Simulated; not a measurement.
# CuF2 (P2_1/c): equation of state

One table from this session's results is given with a row withheld; the runs are named, their logs left out.

Program: an electronic-structure code. Level of theory: DFT PBE, scalar-relativistic, plane waves, PAW. These are calculated values, not measurements.

The runs add the D3(BJ) dispersion term to the functional named.

### The structure to begin with

The structure is monoclinic, space group P2_1/c (No. 14). Conventional cell: a = 3.383 Å, b = 4.583 Å, c = 5.347 Å, α = 90.00°, β = 120.11°, γ = 90.00°. Cu (site symmetry -1) is surrounded by 4 F at 1.92 to 1.93 Å. Around F (site symmetry 1) lie 2 Cu at 1.92 to 1.93 Å.

Coordinates:

```cif
data_structure
_symmetry_space_group_name_H-M 'P2_1/c'
_symmetry_Int_Tables_number 14
_cell_length_a 3.3832
_cell_length_b 4.5829
_cell_length_c 5.3474
_cell_angle_alpha 90.000
_cell_angle_beta 120.112
_cell_angle_gamma 90.000
_cell_volume 71.72
loop_
_atom_site_label
_atom_site_type_symbol
_atom_site_symmetry_multiplicity
_atom_site_Wyckoff_symbol
_atom_site_fract_x
_atom_site_fract_y
_atom_site_fract_z
_atom_site_occupancy
Cu1 Cu 2 a 0.00000 0.50000 0.50000 1
F1 F 4 e 0.24504 0.79802 0.79119 1
```

An earlier run at PBE left this cell at 11.953 Å³/atom and 0.02 GPa (6×6×6 mesh). The large moments point both ways and cancel.

Volume factors to run: 0.980, 1.020, 0.960, 1.040.

The first run:

The input, input.yaml:

```yaml
crystal:
  lattice:
    - [2.7417826444, 0.0, -4.5491598321]
    - [0.0, 4.5521112235, 0.0]
    - [3.9782134856, 0.0, 4.6624157852]
  atoms:
    - { symbol: Cu, position: [0.0, 0.0, 0.0], spin: 0.69 }
    - { symbol: Cu, position: [-0.5, 0.5, 0.0], spin: -0.69 }
    - { symbol: F, position: [-0.1686713678, 0.2980255259, 0.1225206275] }
    - { symbol: F, position: [0.1686713678, 0.7980255259, 0.3774793725] }
    - { symbol: F, position: [-0.3313274318, 0.7019774302, 0.3774771439] }
    - { symbol: F, position: [-0.6686725682, 0.2019774302, 0.1225228561] }
    - { symbol: Cu, position: [0.5, 0.0, 0.5], spin: -0.69 }
    - { symbol: Cu, position: [0.0, 0.5, 0.5], spin: 0.69 }
    - { symbol: F, position: [0.3313274318, 0.2980225698, 0.6225228561] }
    - { symbol: F, position: [0.6686725682, 0.7980225698, 0.8774771439] }
    - { symbol: F, position: [0.1686713678, 0.7019744741, 0.8774793725] }
    - { symbol: F, position: [-0.1686713678, 0.2019744741, 0.6225206275] }
basis:
  ecutwfc: 420
  ecutrho_ratio: 4
kpoints:
  mp_grid: { grid: [6, 6, 6] }
hamiltonian:
  xc: pbe
  dispersion: d3bj
scf:
  occupations: { method: gaussian, width: 0.05 }
output:
  forces: true
  stress: true
  eigenvalues: true
  populations: true
magnetization:
  spin_polarized: true
relax:
  f_tol: 0.01
  max_steps: 40
  cell: { stress_tol: 0.1, fix: [volume] }
```

Started as:

```
$ dft run input.yaml --threads 4 --pin off --max-ram 10240MiB --backend cpu --events-out ev --progress --plain --runs-dir out
```

Among the steps run: At 0.980 of the relaxed volume; Scaling the volume by 1.020; Scaling the volume by 0.960; Volume × 1.040.

One of the session's tables, all rows but one given; the rest of the session is left out.

It belongs to the step «The fit». 

```
volume (Å³/atom)  energy (meV/atom)  pressure (GPa)  gap (eV)
          11.475               4.32            3.05      0.50
          11.714                  ?               ?         ?
          11.953               0.00            0.02      0.61
          12.193               0.77           -1.09      0.67
          12.432               2.96           -1.93      0.72
```

Q: Estimate the row for volume (Å³/atom) = 11.714 from the others.

Worked estimate for «energy (meV/atom)». A straight line through the neighbours (11.475, 4.32) and (11.953, 0.00) gives 4.32 + (0.00 − 4.32) × (11.714 − 11.475) / (11.953 − 11.475) = 2.16; a parabola fitted to 3 rows on both sides gives 1.19.

As computed: energy (meV/atom): 1.05; pressure (GPa): 1.49; gap (eV): 0.57. In «energy (meV/atom)» the line misses by +1.11 and the parabola by +0.14.

Limits of these values: Warnings in the runs' records: stability check not made.

Timing: 5 of the runs behind this (inputs of 12 atoms) took 2.6 to 4.2 min of wall time each (median 3.4 min), on 4 threads of Intel Xeon Platinum 8259CL (Skylake/Cascade Lake). The hosts were shared with other jobs. The program was a development build.
